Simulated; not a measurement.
## Equation of state of RbLaS2

```
CELL_PARAMETERS angstrom
2.14800 1.24015 7.64333
-2.14800 1.24015 7.64333
0.00000 -2.48030 7.64333
ATOMIC_POSITIONS crystal
Rb 0.00000 0.00000 0.00000
La 0.50000 0.50000 0.50000
S 0.23370 0.23370 0.23370
S 0.76630 0.76630 0.76630
```

The cell comes from COD entry 4030785, which wasn't checked; take it as a given geometry.

No spin–orbit coupling, which matters for the heavy atoms here.

Methods: DFT, LDA, all-electron LAPW, scalar-relativistic; DFT, LDA, PAW with the program's default frozen-core files, scalar-relativistic.

For LAPW: a Γ-centred 7×7×7 k mesh, Fermi–Dirac smearing of 0.01 eV, basis error target 0.5 meV/atom, no spin polarisation. PAW takes a cutoff of 420 eV at this cell (files made with PBE, cores remade for this functional). The runs share mesh, smearing and spin set-up. Plane-wave (PAW) pressures include the program's estimate of the Pulay term.

The cell above is scaled evenly, with fractional coordinates and shape held.

```csv
V/V(cell),V (Å³/atom),"P, LAPW (GPa)","P, PAW (GPa)","gap on the k mesh, LAPW (eV)"
0.9400,28.708,0.16,0.14,2.43
0.9800,29.930,-1.96,-1.97,2.46
1.0000,30.541,-2.85,-2.86,2.48
1.0100,30.846,-3.26,-3.27,2.48
1.0400,31.763,?,?,?
```

(1) Fill in the row V/V(cell) = 1.0400.

(2) What do Birch–Murnaghan fits to the pressures give?

Answers

(1) P, LAPW (GPa) = -4.36, P, PAW (GPa) = -4.37, gap on the k mesh, LAPW (eV) = 2.50.

(2) LAPW: V0 = 28.79 Å³/atom, B0 = 55 GPa, B0′ = 4.4; PAW: V0 = 28.78 Å³/atom, B0 = 55 GPa, B0′ = 4.4.

Run times: 10 timed runs behind this (inputs of 4 atoms) needed 4.6 to 35 s of wall time each (median 24 s), on one thread of Intel Xeon 6975P-C (Granite Rapids). Launch command: `dft run input.yaml --threads 1 --pin off --max-ram 4096MiB --backend cpu --events-out ev --progress --plain --runs-dir out`. The hosts were shared with other jobs. The program was a development build.
